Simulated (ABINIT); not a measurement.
Runs of ABINIT 10.8.3 (patched build) on SnS. Symmetry: F-43m, No. 216, cubic system. Conventional cell: a = 6.530 Å, b = 6.530 Å, c = 6.530 Å, α = 90.00°, β = 90.00°, γ = 90.00°. Around Sn (site symmetry -43m) lie 4 S at 2.83 Å. S (site symmetry -43m) has 4 Sn at 2.83 Å as nearest neighbours. Measurements of this composition are mostly on another form, of space group No. 62.

```tsv
level	potentials or basis	cutoff (eV)	fine-grid cutoff	gap on the mesh (eV)	pressure (GPa)
r2SCAN	JTH PAW PBE v2.0	707	1306.15 eV	0.46	-0.9
LDA	JTH PAW LDA v2.0	599	1197.3 eV	0.29	-2.9
PBEsol	JTH PAW PBE v2.0	599	1197.3 eV	(a)	(b)
TB-mBJ	JTH PAW LDA v2.0	707	1306.15 eV	1.14	-
```

Alike in all rows: task band structure; no spin polarisation; cell as given; k mesh 7 × 7 × 7; smearing fermi-dirac 0.05 eV.

Problem. Fill in the values left out.

Solution. (a) 0.32; (b) -1.8.

Caveats: spin-orbit coupling is left out, which moves the levels of the heavy elements; the mesh misses the band edges, which the band path finds closer together; the PAW data sets were made with another functional, which shifts forces and pressure a little (some runs); the constant c of TB-mBJ comes from the pseudo density here, which moves gaps by up to 0.3 eV between sets of potentials (some runs).

A k mesh can miss the band edges, and the runs leave out spin-orbit coupling on Sn.

Runs at the PBE level aren't shown here.

Wall times with 2 atoms in the input: LDA band structure, 1.7 min; PBEsol band structure, 1.7 min; r2SCAN band structure, 8.7 min; TB-mBJ band structure, 14 min. They ran on one thread of Intel Xeon Platinum 8488C (Sapphire Rapids). Launch command: `abinit run.abi > log 2>&1`. This isn't a like-for-like benchmark. The hosts were shared with other jobs.
